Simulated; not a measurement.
Here is a calculation.

Contents of input.yaml:

```yaml
crystal:
  lattice:
    - [-1.896, 1.896, 6.385]
    - [1.896, -1.896, 6.385]
    - [1.896, 1.896, -6.385]
  atoms:
    - { symbol: Tl, position: [0.0, 0.0, 0.0] }
    - { symbol: Ni, position: [0.25, 0.75, 0.5], spin: 1.0 }
    - { symbol: Ni, position: [0.75, 0.25, 0.5], spin: 1.0 }
    - { symbol: S, position: [0.64, 0.64, 0.0] }
    - { symbol: S, position: [0.36, 0.36, 0.0] }
hamiltonian:
  xc: lda
  pseudopotentials: { kind: paw }
magnetization:
  spin_polarized: true
kpoints:
  mp_grid: { grid: [10, 10, 10] }
scf:
  occupations: { method: fermi_dirac, width: 0.05 }
output:
  forces: true
  stress: true
relax:
  f_tol: 0.01
  max_steps: 40
  cell: { stress_tol: 0.05 }
```

Potentials or basis: built-in PAW.

Command:

```bash
$ dft run input.yaml --threads 2 --pin off --max-ram 5632MiB --backend cpu --events-out ev --progress --plain --runs-dir out
```

What does it give for the relaxed volume?

16.70 Å³/atom.

Estimate the relaxed cell.

a = 6.741 Å, b = 6.741 Å, c = 6.741 Å, α = 148.47°, β = 148.47°, γ = 45.19°.

What does it give for the absolute moment?

0.00 μB per cell.

Final structure:
```
Tl Ni S
1.0
    -1.83127    1.83127    6.22370
     1.83127   -1.83127    6.22370
     1.83127    1.83127   -6.22370
Tl Ni S
1 2 2
Cartesian
  0.0000 0.0000 0.0000
  1.8313 0.0000 3.1119
  0.0000 1.8313 3.1119
  0.0000 0.0000 8.1237
  0.0000 0.0000 4.3237
```

Caveat: the PAW data sets come from PBE, with cores solved anew for the run's functional, which leaves a small shift of forces and pressure; the starting moments weren't kept. Spin-orbit coupling is left out, which matters for the levels of Tl.

Cost: the LDA cell relaxation behind this (5 atoms in its input) needed 91 s on 2 threads of Intel Xeon 6975P-C (Granite Rapids), with a peak memory of 0.78 GiB. The host was shared, so the time is rough. The program was a development build.
